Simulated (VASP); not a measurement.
Crystal: Si.

```
Si
1.0
     2.62054    0.00000    0.00000
    -1.31027    2.26946    0.00000
     0.00000    0.00000    2.46635
Si
1
Direct
  0.00000 0.00000 0.00000
```

This isn't the form of Si at room conditions, which is diamond.

```yaml
Program: VASP 6.6.1
Task: relaxation of cell and atoms
Functional: PBE
Potentials_or_basis: VASP PAW PBE potentials, release 54 (Si)
Cutoff: 580 eV
k_mesh: 12 × 12 × 11
Occupations: fermi-dirac, width 0.05 eV
Spin: no spin polarisation
```

At the start: pressure 3.0 GPa; volume 14.67 Å³/atom.

Task: How do energy, volume and symmetry change on relaxing?

Result: Over 7 steps the energy falls by 4.9 meV/atom and the volume is 15.03 Å³/atom (+2.5 %); space group P6/mmm (No. 191, to 0.05 Å).

Step by step:
| step | energy change (eV) | largest force (eV/Å) | pressure (GPa) | volume (Å³) |
| --- | --- | --- | --- | --- |
| 1 | 0.0000 | 0.0000 | 3.04 | 14.67 |
| 2 | -0.0030 | 0.0000 | -1.60 | 15.26 |
| 3 | -0.0049 | 0.0000 | 0.06 | 15.03 |
| 4 | -0.0049 | 0.0000 | 0.11 | 15.02 |
| 5 | -0.0049 | 0.0000 | 0.02 | 15.04 |
| 6 | -0.0049 | 0.0000 | 0.04 | 15.04 |
| 7 | -0.0049 | 0.0000 | 0.06 | 15.03 |

Final structure:
```
Si
1.0
     2.63263    0.00000    0.00000
    -1.31631    2.27992    0.00000
     0.00000    0.00000    2.50471
Si
1
Cartesian
  0.0000 0.0000 2.5047
```

The PBE cell relaxation behind this took 15 s on one MPI rank of Intel Xeon 6975P-C (Granite Rapids). Launch command: `mpirun -np 1 vasp_std > vasp.out`. The host was shared, so the time is rough.
